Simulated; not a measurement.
## P interstitial in GaP

All numbers below come from DFT PBE, scalar-relativistic, plane waves, PAW. (420 eV cutoff, 2×2×2 k-mesh, shifted by half a step, Gaussian smearing of 0.01 eV, collinear spin in charge 0, +2 alone)

Host crystal, relaxed:

```xyz
2
Lattice="0.0000 2.7526 2.7526 2.7526 0.0000 2.7526 2.7526 2.7526 0.0000" Properties=species:S:1:pos:R:3 pbc="T T T"
Ga    0.0000    0.0000    0.0000
P     1.3763    1.3763    1.3763
```

Supercell of 32 atoms, rows in host cell vectors: 1 -3 1; 1 1 1; -3 1 1. Atoms relax at the host's cell from a start displaced at random by 0.06 Å near the defect, so other minima may exist. The cell is small, so energies carry finite-size errors of tenths of an eV. The host's Kohn–Sham gap is 1.58 eV. Atoms are taken from and returned to the elements' standard states. Charged cells are corrected for image charges with the computed static dielectric tensor (mean 12.9) and aligned with the host's potential at far atoms (alignment terms reach 0.57 eV; the program doubts the alignment in some charges, where it is up to 0.57 eV). No band-filling term is added, and the Fermi level counts from the host's valence band top.

Starting moments were lost in some runs.

Defect: P interstitial at (0.500, 0.500, 0.500) of the host cell.

Task: What is the formation energy of the neutral defect?

Result: 5.11 eV.

Task: Does the neutral defect carry a moment, and how do its surroundings relax?

Result: It adds no moment. The nearest neighbours before are 4 P at 2.38 Å, 6 Ga at 2.75 Å; after relaxation the atoms near the site are 3 P at 2.37 Å, 1 P at 2.38 Å, 2 Ga at 2.85 Å, 1 Ga at 2.86 Å, 3 Ga at 2.87 Å; the largest move is 0.11 Å.

Task: Charges +3, +2, +1, 0 were computed. Which is stable where in the gap?

Result: Among the charges computed the stable one is +1 at the valence band top and stays so across the gap. In charge +3, +2 the extra carrier would gain by moving to a band edge of the host, so it isn't bound in the gap. In charge 0 the cell has partly filled bands: a level of the defect may be part filled, the carrier may sit in the host's bands, or levels may cross between the k points, so transitions that involve it are doubtful. Other sites of the defect weren't tried. Levels between neighbouring charges: (+3/+2) -0.50 eV, (+2/+1) -0.22 eV, (+1/0) 2.01 eV.

Cost: 7 of the runs behind this (inputs of 4 to 33 atoms) needed 5.6 s to 10 min of wall time each (median 3.2 min), on 1 to 4 threads of Arm Neoverse V1 (where recorded). Among them: PBE single point (32 atoms), 14 s on 4 threads; PBE relaxation (4 runs, 33 atoms), 3.2 to 10 min each on 4 threads. Launch command of the longest: `dft run input.yaml --threads 4 --pin off --max-ram 10240MiB --backend cpu --events-out ev --progress --plain --runs-dir out`. This isn't a like-for-like benchmark. Some machines were shared, and the program was a development build.
